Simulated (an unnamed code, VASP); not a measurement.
This is a calculation of FeSi2 (Linzhiite) for the unnamed code.

Contents of input.yaml:

```yaml
crystal:
  lattice:
    - [2.6659860344, 0.0, 0.0]
    - [0.0, 2.6659860344, 0.0]
    - [0.0, 0.0, 5.0935828556]
  atoms:
    - { symbol: Fe, position: [0.0, 0.0, 0.0], spin: 3.0 }
    - { symbol: Si, position: [0.5, 0.5, 0.73] }
    - { symbol: Si, position: [0.5, 0.5, 0.27] }
hamiltonian:
  xc: pbe
  pseudopotentials: { kind: paw }
magnetization:
  spin_polarized: true
kpoints:
  mp_grid: { grid: [10, 10, 5] }
scf:
  occupations: { method: fermi_dirac, width: 0.05 }
output:
  forces: true
  stress: true
  eigenvalues: true
```

Potentials or basis: unnamed-code PAW.

Launch:

```bash
$ dft run input.yaml --threads 2 --pin off --max-ram 5120MiB --backend cpu --events-out ev --progress --plain --runs-dir out
```

Question: Set up the same calculation for VASP 6.6.1. Potentials there: VASP PAW PBE potentials, release 64 (Fe, Si).

Answer: As run (the cutoff follows the program's own potentials):

The input INCAR:

```
SYSTEM = FeSi2
ALGO = Normal
EDIFF = 1E-7
ENCUT = 520
GGA = PE
ISIF = 2
ISMEAR = -1
ISPIN = 2
LASPH = .TRUE.
LCHARG = .FALSE.
LMAXMIX = 4
LORBIT = 11
LREAL = .FALSE.
LWAVE = .FALSE.
MAGMOM = 3 0 0
NBANDS = 19
NELM = 120
PREC = Accurate
SIGMA = 0.05
```

Contents of KPOINTS:

```
k-points
0
G
  10 10 5
  0 0 0
```

File POSCAR:

```
FeSi2
1.0
    2.6659860344      0.0000000000      0.0000000000
    0.0000000000      2.6659860344      0.0000000000
    0.0000000000      0.0000000000      5.0935828556
Fe Si
1 2
Direct
    0.0000000000      0.0000000000      0.0000000000
    0.5000000000      0.5000000000      0.7300000000
    0.5000000000      0.5000000000      0.2700000000
```

Potentials or basis: VASP PAW PBE potentials, release 64 (Fe, Si).

The run is started by

```console
$ cat potpaw_PBE.64/Fe/POTCAR potpaw_PBE.64/Si/POTCAR > POTCAR
$ mpirun -np 1 vasp_std > vasp.out
```

Both were run:

|  | VASP | unnamed code | unnamed code less VASP |
| --- | --- | --- | --- |
| gap on the k mesh at the Fermi level (eV) | none | none | - |
| pressure (GPa) | 8.1 | 8.0 | -0.12 |
| largest component of the traceless stress (GPa) | 1.24 | 1.21 | -0.024 |
| rms of the force components (eV/Å) | 0.278 | 0.269 | -0.0087 |
| net moment per atom (μB) | 0.02 | 0.02 | +0.002 |
| size of the moment on the site where the two differ most (μB) | 0.06 | 0.07 | +0.007 |

Site moments also hang on the region over which each program counts them. Atom by atom the forces differ by 0.009 eV/Å (rms over components). A gap of «none» marks a metal or a gap that the smearing closes. With one functional, cell and mesh, what is left measures potentials, basis and numerics. The two sets of potentials don't hold the same shells in valence.

Caveats: the starting moments weren't kept (unnamed code).

Cost of the runs:

- unnamed code: 6 s of wall time on 2 threads of an Arm Neoverse V1, started by `dft run input.yaml --threads 2 --pin off --max-ram 5120MiB --backend cpu --events-out ev --progress --plain --runs-dir out`.

Each run was timed once on a shared host, so it is rough. A time includes anything else that the run computed. The unnamed code was a development build. These times show the scale of the cost.
